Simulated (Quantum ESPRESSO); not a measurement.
## AlP in Quantum ESPRESSO: the effect of functional

Crystal: AlP.

```
P Al
1.0
     0.00000    2.72550    2.72550
     2.72550    0.00000    2.72550
     2.72550    2.72550    0.00000
P Al
1 1
Direct
  0.75000 0.75000 0.75000
  0.00000 0.00000 0.00000
```

Alike in all runs:

| Item | Value |
| --- | --- |
| Program | Quantum ESPRESSO 7.5 |
| Task | dielectric tensor |
| Cutoff | 612 eV |
| Density cutoff | 4898 eV |
| k mesh | 8 × 8 × 8, shifted |
| Occupations | fermi-dirac, width 0.05 eV |
| Spin | no spin polarisation |

```tsv
functional	potentials or basis	pressure (GPa)	dielectric constant (mean)
LDA	GBRV 1.5 LDA	-0.9	8.38
PBE	GBRV 1.5 PBE	2.6	8.11
PBEsol	GBRV 1.5 PBEsol	0.8	8.32
WC	GBRV 1.5 PBE	1.0	8.37
BLYP	GBRV 1.5 PBE	?	?
AM05	GBRV 1.5 PBE	1.2	8.29
```

What does the run with functional BLYP give?

Pressure 5.4 GPa; dielectric constant 7.79 mean.

Caveats: the potentials were made for another functional, which shifts forces and pressure (some runs); the cell is more than 3 GPa from zero pressure, which shifts response properties (some runs).

Time and hardware: 6 timed runs behind this (inputs of 2 atoms) needed 49 to 70 s of wall time each (median 68 s), on one thread of Intel Xeon 6975P-C (Granite Rapids). The hosts were shared with other jobs.
